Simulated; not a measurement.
**TiRh: the effect of functional**

The system is TiRh.

```
Rh Ti
1.0
     3.17630    0.00000    0.00000
     0.00000    3.17630    0.00000
     0.00000    0.00000    3.17630
Rh Ti
1 1
Direct
  0.00000 0.00000 0.00000
  0.50000 0.50000 0.50000
```

The cell comes from a database or a generator and needn't be the stable form of this composition.

The cell isn't the ideal one: volume scaled by 1.06.

Alike in all runs:

| Property | Result |
| --- | --- |
| Program | unnamed code |
| Task | single point |
| Potentials or basis | all-electron LAPW, scalar-relativistic |
| Cutoff | 252 eV (chosen from the basis error) |
| Basis error allowed | 0.001 eV/atom |
| k mesh | 9 × 9 × 9 |
| Occupations | fermi-dirac, width 0.05 eV |
| Spin | no spin polarisation |

```csv
functional,pressure (GPa)
LDA,-21.3
PBEsol,-16.7
r2SCAN,?
```

Question: What does the run with functional r2SCAN give?

Answer: Pressure -13.8 GPa.

Wall-clock times with 2 atoms in the input: PBEsol single point, 7.3 s; LDA single point, 8 s; r2SCAN single point, 9.6 s. They ran on one thread of AMD EPYC 7R43 (Zen 3). This isn't a like-for-like benchmark. The hosts were shared, so the times are rough. The program was a development build.
